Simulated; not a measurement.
**ScAgSn: settings compared**

Launch command:

```bash
dft run input.yaml --threads 1 --pin off --max-ram 2560MiB --backend cpu --events-out ev --progress --plain --runs-dir out
```

The input file (plane waves):

```yaml
crystal:
  lattice:
    - [3.510008, 6.07951, 0.0]
    - [-3.510008, 6.07951, 0.0]
    - [0.0, 0.0, 4.301024]
  atoms:
    - { symbol: Sc, position: [0.5618, 0.4382, 0.5] }
    - { symbol: Sc, position: [0.4382, 0.0, 0.5] }
    - { symbol: Sc, position: [0.0, 0.5618, 0.5] }
    - { symbol: Ag, position: [0.2434, 0.7566, 0.0] }
    - { symbol: Ag, position: [0.7566, 0.0, 0.0] }
    - { symbol: Ag, position: [0.0, 0.2434, 0.0] }
    - { symbol: Sn, position: [0.6667, 0.6666, 0.0] }
    - { symbol: Sn, position: [0.3333, 0.3334, 0.0] }
    - { symbol: Sn, position: [0.0, 0.0, 0.5] }
  symmetry: { tolerance: 0.0003 }
kpoints:
  mp_grid: { grid: [3, 3, 4], shift: [0, 0, 0] }
magnetization:
  spin_polarized: false
scf:
  occupations: { method: fermi_dirac }
hamiltonian:
  pseudopotentials: { kind: paw }
  xc: pbe
basis:
  ecutwfc: 420
output:
  forces: true
  stress: true
  eigenvalues: true
```

Origin of the cell: a database entry, scaled a little.

The smearing width isn't typed, so it takes its default of 0.1 eV.

Output of this run (shortened):

```
Warning: the atoms were moved onto the symmetric positions of the space group found under crystal.symmetry.tolerance 3.0e-4 (fractional; no operation is sought that the atoms, as they stand i […]
Pseudopotentials: kind: paw
Pseudopotential: Sc, paw, valence charge 11, recommended cutoff 420 eV (normal), Sc.paw
Pseudopotential: Ag, paw, valence charge 19, recommended cutoff 420 eV (normal), Ag.paw
Pseudopotential: Sn, paw, valence charge 14, recommended cutoff 420 eV (normal), Sn.paw
Functional definition: PBE
  exchange = pbe_x(kappa = kappa, mu = beta*pi^2/3)
  correlation = pbe_c(beta = beta)
Crystal: 9 atoms, lattice volume = 183.560 Å³
Basis set: ecut = 420 eV, 3621 PW (Γ), exchange–correlation on 96×96×60 points (8 copies of the dense FFT grid, shifted against one another)
Bands: 80, of which v1, the nominal top of the filled ones, is band 66 counted from 1 (65 counted from 0)
Symmetry: 12 space group operations
[… 8 lines left out …]
Initial density: superposition of atomic densities (neutral atoms: chi_scale 0, normalization atom), corrected by the library's trained network
Functional: x = pbe(κ = 0.804, μ = 0.219515), c = pbe(β = 0.066725)
SCF iter   1: F=—  HF=-47255.715938 eV  Δρ=1.42e-3  dr2=6.67e-3
SCF iter   2: F=—  HF=-47255.717002 eV  Δρ=8.35e-4  dr2=3.07e-3
SCF iter   3: F=—  HF=-47255.716715 eV  Δρ=2.21e-4  dr2=3.21e-4
SCF iter   4: F=—  HF=-47255.716643 eV  Δρ=9.77e-5  dr2=2.63e-5
SCF iter   5: F=—  HF=-47255.716753 eV  Δρ=3.05e-5  dr2=2.83e-6
SCF iter   6: F=—  HF=-47255.716752 eV  Δρ=8.77e-6  dr2=1.90e-7
SCF iter   7: F=-47255.716752 eV  HF=-47255.716752 eV  Δρ=3.52e-6  dr2=2.79e-8
SCF 1 converged in 7 iterations: F = -47255.716752 eV  dr2 = 2.79e-8
SCF converged after 7 iterations
Free energy (F): -47255.716752 eV
Harris-Foulkes:  -47255.716752 eV  (|F-HF|=1.86e-8)
Internal energy: -47255.629749 eV  (E = F + TS)
E sigma→0 (E₀):  -47255.673251 eV
Entropy (-TS):   -0.087003 eV (-9.667 meV/atom)
Fermi energy:    13.873556 eV
--- Per-component energies (eV) ---
  E_band       = -1427.183657
  E_kinetic    = 2936.964243
  E_local      = -13022.381374  (includes V_loc(G=0)·N_el)
  E_nonlocal   = 388.192143
  E_hartree    = 6157.794659
  E_xc         = -2021.619180
  E_vxc        = -1390.130588  (∫ρ·V_xc dr)
  E_paw        = -26985.704170  (= ΣΔE_a)
  E_vpaw       = -2655.433027  (= ΣTr[D̂ρ^β])
  E_aug_tail   = 0.000961  (compensation charges beyond the density's cutoff)
  E_ewald      = -14708.877032
  E_smearing   = -0.087003  (= −TS)
  Σ components = -47255.716752   (vs F -47255.716752, Δ=0.00e0)
--- Forces (eV/Å), atoms counted from 1 ---
  atom   1  Sc     0.086364    -0.000000     0.000000
  atom   2  Sc    -0.043182    -0.074794     0.000000
  atom   3  Sc    -0.043182     0.074794     0.000000
  atom   4  Ag     0.190026    -0.000000     0.000000
  atom   5  Ag    -0.095013    -0.164567     0.000000
  atom   6  Ag    -0.095013     0.164567     0.000000
  atom   7  Sn    -0.000000    -0.000000     0.000000
  atom   8  Sn    -0.000000     0.000000     0.000000
  atom   9  Sn    -0.000000     0.000000     0.000000
  max |Σ_I F_I| component: 4.86e-17 eV/Å
--- Stress (GPa, compression-positive) ---
        5.580696       0.000000       0.000000
       -0.000000       5.580696       0.000000
        0.000000       0.000000       5.974993
  P = ⅓ Tr σ = 5.7121 GPa (57.121 kbar)
```

The same input was run again with these changes:

1. `scf.convergence.dr2_threshold` default → 1.0e-09; `scf.occupations.method` fermi_dirac → gaussian; `scf.occupations.width` default → 0.15
2. `scf.initial_density.chi_scale` default → 0.0; `total_charge` default → 1
3. `scf.occupations.method` fermi_dirac → gaussian; `scf.occupations.width` default → 0.1
4. `basis.ecutrho_ratio` default → 1; `scf.max_iter` default → 100

```tsv
run	end	SCF iterations	P (GPa)	max force component (eV/Å)	moment (μB)	ΔE(σ→0) (meV/atom)
base	converged	7	5.71	0.190	–	0
1	converged	8	5.72	0.202	–	0.43
2	converged	9	–	0.101	–	–
3	converged	6	5.72	0.206	–	0.64
4	converged	7	7.51	0.174	–	-39.68
```

Energies are compared only where functional, datasets, charge and starting cell are the same.

Not properties of the system: run 4 (a density cutoff below four times the waves').

Caveats of the base run: the k mesh is coarse if the cell is a metal.

Run 2: charged cell with a uniform background, whose pressure depends on convention; no moments, though an odd count or open d shells may carry them.
Run 4: the cutoff lies below the datasets' advice.

Time of the base run: 6.1 s on 1 thread of Intel(R) Xeon(R) 6975P-C (Granite Rapids), with other jobs on the host, peak memory 0.56 GiB, from the program's own first density.
